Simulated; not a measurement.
## How far is PAW off for FeBr₂?

```
Fe Br
1.0
     3.77200    0.00000    0.00000
    -1.88600    3.26665    0.00000
     0.00000    0.00000    6.22300
Fe Br
1 2
Cartesian
  0.0000 0.0000 0.0000
  0.0000 2.1778 1.5557
  1.8860 1.0889 4.6673
```

Atoms are numbered in the order listed.

The cell is COD entry 9014284, as deposited and not checked against the literature; nothing was relaxed. Its inner coordinates are ideal values, not refined ones.

Other magnetic orders may lie lower; this is the state that the run reached.

Methods: DFT, PBE, PAW with the program's default frozen-core files, scalar-relativistic; DFT, PBE, all-electron LAPW, scalar-relativistic.

For PAW: a Γ-centred 13×13×7 k mesh, Fermi–Dirac smearing of 0.03 eV, cutoff 420 eV, spin-polarised from start moments Fe1 3 μB. LAPW targets a basis error of 1 meV/atom. The runs share mesh, smearing and spin set-up. Plane-wave (PAW) pressures include the program's estimate of the Pulay term.

Stress and pressure are positive in compression.

Levels count from the Fermi level.

PAW results:

```csv
quantity,PAW
pressure (GPa),-1.84
stress xx (GPa),-1.88
stress zz (GPa),-1.77
"force on Br2, z (eV/Å)",-0.611
moment of the cell (μB),4.000
highest filled spin-up level at A (eV),-0.863
lowest empty spin-up level at A (eV),3.785
highest filled spin-up level at H (eV),-1.163
lowest empty spin-up level at H (eV),4.393
```

Question: What does full-potential LAPW give for the same quantities?

Answer: 
| quantity | LAPW |
| --- | --- |
| pressure (GPa) | -1.83 |
| stress xx (GPa) | -1.85 |
| stress zz (GPa) | -1.77 |
| force on Br2, z (eV/Å) | -0.613 |
| moment of the cell (μB) | 4.000 |
| highest filled spin-up level at A (eV) | -0.855 |
| lowest empty spin-up level at A (eV) | 3.803 |
| highest filled spin-up level at H (eV) | -1.153 |
| lowest empty spin-up level at H (eV) | 4.410 |

Timing: of two timed runs behind this (inputs of 3 atoms), the shorter took 41 s of wall time and the longer 2.1 min, on one thread (processor not recorded). The program was a development build.
